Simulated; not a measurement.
# TiSi2: the effect of functional

Crystal: TiSi2.

```
CELL_PARAMETERS angstrom
-1.46299 1.70064 4.18381
1.46299 -1.70064 4.18381
1.46299 1.70064 -4.18381
ATOMIC_POSITIONS crystal
Ti 0.00000 0.00000 0.00000
Si 0.67008 0.67008 0.00000
Si 0.32992 0.32992 0.00000
```

The cell comes from a database or a generator and needn't be the stable form of this composition.

The cell isn't the ideal one: volume scaled by 0.98.

Alike in all runs:

* Program: an electronic-structure code
* Task: single point
* Potentials or basis: all-electron LAPW, scalar-relativistic
* Basis error allowed: 0.002 eV/atom
* k mesh: 12 × 12 × 12
* Occupations: fermi-dirac, width 0.05 eV
* Spin: no spin polarisation

```csv
functional,cutoff,pressure (GPa),largest force (eV/Å)
LDA,205 eV (chosen from the basis error),-3.9,0.10
PBEsol,204 eV (chosen from the basis error),-0.8,0.05
r2SCAN,205 eV (chosen from the basis error),?,?
```

Q: What does the run with functional r2SCAN give?

A: Pressure 0.5 GPa; largest force 0.06 eV/Å.

Wall time of the runs with 3 atoms in the input: PBEsol single point, 28 s; LDA single point, 29 s; r2SCAN single point, 32 s. They ran on 2 threads of Arm Neoverse V1. This isn't a like-for-like benchmark. The hosts were shared with other jobs. The program was a development build.
